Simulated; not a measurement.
A run of the program:

input.yaml

```yaml
crystal:
  lattice:
    - [0.0, 2.97239522, 2.97239522]
    - [2.97239522, 0.0, 2.97239522]
    - [2.97239522, 2.97239522, 0.0]
  atoms:
    - { symbol: Te, position: [0.5, 0.5, 0.5] }
    - { symbol: Mg, position: [0.0, 0.0, 0.0] }
hamiltonian:
  xc: pbe
  pseudopotentials: { kind: paw }
  dispersion: d4
kpoints:
  mp_grid: { grid: [8, 8, 8] }
scf:
  occupations: { method: fermi_dirac, width: 0.05 }
output:
  forces: true
  stress: true
  eigenvalues: true
  write_density: true
  write_potential: true
  elf: true
  volumetric_format: npy
relax:
  f_tol: 0.01
  max_steps: 40
  cell: { stress_tol: 0.05 }
```

Potentials or basis: built-in PAW.

Launch:

```bash
$ dft run input.yaml --threads 2 --pin off --max-ram 5632MiB --backend cpu --events-out ev --progress --plain --runs-dir out
```

Hardware: 2 threads of Intel(R) Xeon(R) 6975P-C (Granite Rapids) (shared host).

Task: How long does it take, and how much memory?

Result: It took 2.8 s on 2 threads of Intel(R) Xeon(R) 6975P-C (Granite Rapids), on a shared host, peak memory 0.4 GiB. Counts: scf iterations 21, plane waves 965, k points 29, bands 17, ion steps 4.
